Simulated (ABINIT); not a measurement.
HfS2:

```
Hf S
1.0
     3.63966    0.00000    0.00000
    -1.81983    3.15204    0.00000
     0.00000    0.00000    6.05556
Hf S
1 2
Direct
  0.00000 0.00000 0.00000
  0.33333 0.66667 0.23605
  0.66667 0.33333 0.76395
```

The cell is a database's computed one.

| Quantity | Value |
| --- | --- |
| Program | ABINIT 10.8.3 (patched build) |
| Task | relaxation of cell and atoms |
| Functional | LDA |
| Potentials or basis | PseudoDojo NC SR LDA v0.4.1 standard |
| Cutoff | 789 eV |
| k mesh | 6 × 6 × 4 |
| Occupations | fermi-dirac, width 0.05 eV |
| Spin | no spin polarisation |

At the start: pressure -4.5 GPa; volume 23.16 Å³/atom.

Q: Where does the relaxation end?

A: Over 12 steps the energy falls by 25.0 meV/atom and the volume is 20.69 Å³/atom (-10.7 %); space group P-3m1 (No. 164, to 0.05 Å).

Step by step:
| step | energy change (eV) | largest force (eV/Å) | pressure (GPa) | volume (Å³) |
| --- | --- | --- | --- | --- |
| 1 | 0.0000 | 0.3113 | -4.52 | 69.47 |
| 2 | -0.0249 | 0.1160 | -3.10 | 68.51 |
| 3 | -0.0450 | 0.2726 | -0.04 | 66.59 |
| 4 | -0.0465 | 0.2489 | -0.10 | 66.53 |
| 5 | -0.0551 | 0.0364 | -0.20 | 65.45 |
| 6 | -0.0557 | 0.0391 | -0.19 | 65.39 |
| 7 | -0.0084 | 0.0349 | 3.13 | 57.61 |
| 8 | -0.0689 | 0.0180 | -0.41 | 63.94 |
| 9 | -0.0734 | 0.0151 | -0.21 | 62.96 |
| 10 | -0.0747 | 0.0018 | 0.12 | 61.75 |
| 11 | -0.0749 | 0.0018 | 0.00 | 62.10 |
| 12 | -0.0749 | 0.0005 | 0.00 | 62.07 |

Final structure:
```
Hf S
1.0
     3.55489    0.00000    0.00000
    -1.77745    3.07863    0.00000
     0.00000    0.00000    5.67105
Hf S
1 2
Direct
  0.00000 0.00000 0.00000
  0.33333 0.66667 0.25358
  0.66667 0.33333 0.74642
```

The LDA cell relaxation behind this (3 atoms in its input) took 5.9 min of wall time on 4 MPI ranks of Intel Xeon Platinum 8259CL (Skylake/Cascade Lake). Command: `mpirun --bind-to none -np 4 abinit run.abi > log 2>&1`. The host was shared with other jobs, which can slow a run.
